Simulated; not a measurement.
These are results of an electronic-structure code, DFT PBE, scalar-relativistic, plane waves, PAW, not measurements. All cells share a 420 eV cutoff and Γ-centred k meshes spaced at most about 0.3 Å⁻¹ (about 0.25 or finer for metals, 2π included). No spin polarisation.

These are static total energies at zero pressure.

Compare these two cells of Li3Ga2, each relaxed at this level.

A.

```yaml
crystal:
  lattice:
    - [4.34054, 0.00000, 0.00000]
    - [-2.17027, 3.75902, 0.00000]
    - [0.00000, 0.00000, 5.50033]
  atoms:
    - { symbol: Li, position: [0.00000, 0.00000, 0.00000] }
    - { symbol: Li, position: [0.33333, 0.66667, 0.63437] }
    - { symbol: Li, position: [0.66667, 0.33333, 0.36563] }
    - { symbol: Ga, position: [0.33333, 0.66667, 0.11942] }
    - { symbol: Ga, position: [0.66667, 0.33333, 0.88058] }
```

B.

```yaml
crystal:
  lattice:
    - [2.18614, 1.26217, 4.60420]
    - [-2.18614, 1.26217, 4.60420]
    - [0.00000, -2.52433, 4.60420]
  atoms:
    - { symbol: Li, position: [0.59627, 0.59627, 0.59627] }
    - { symbol: Li, position: [0.40373, 0.40373, 0.40373] }
    - { symbol: Li, position: [0.00000, 0.00000, 0.00000] }
    - { symbol: Ga, position: [0.20070, 0.20070, 0.20070] }
    - { symbol: Ga, position: [0.79930, 0.79930, 0.79930] }
```

Question: Which would you expect to be lower, and how large is the difference?

Answer: B is lower, by 95 meV/atom. A has space group P-3m1 (No. 164), 17.9 Å³/atom and no gap on its mesh; B has Li and Ga ordered on bcc sites, space group R-3m (No. 166), 15.2 Å³/atom and no gap. Counting all near atoms (those within 1.25 times the shortest distance at each site; a plus sign parts nearer from farther groups; a slash parts the counts of unlike sites), A has Li 8+3/6+6, Ga 11 and B has Li 8+6, Ga 8+6. The denser one is the lower, and pressure would at first widen the difference. In A, Li on a site of symmetry -3m has 6 Ga at 2.59 Å and 6 Li at 3.21 Å; Li on a site of symmetry 3m is surrounded by 1 Ga at 2.67 Å, 4 Ga at 2.83–2.85 Å, 3 Li at 2.91 Å and 3 Li at 3.21 Å; Ga has 4 Li at 2.59–2.67 Å, 3 Ga at 2.83 Å and 4 Li at 2.83–2.85 Å. In B, Li on a site of symmetry 3m has 4 Li at 2.66–2.71 Å, 4 Ga at 2.67–2.80 Å, 3 Ga at 3.10 Å and 3 Li at 3.19 Å; around Li on a site of symmetry -3m lie 6 Li at 2.71 Å, 2 Ga at 2.77 Å and 6 Ga at 3.12 Å; around Ga lie 5 Li at 2.67–2.80 Å, 3 Ga at 2.69 Å and 6 Li at 3.10–3.12 Å. Origin: A, invented; B, reached from a cell as deposited in COD, among other starts.

Cells relaxed within their symmetry can be saddle points.
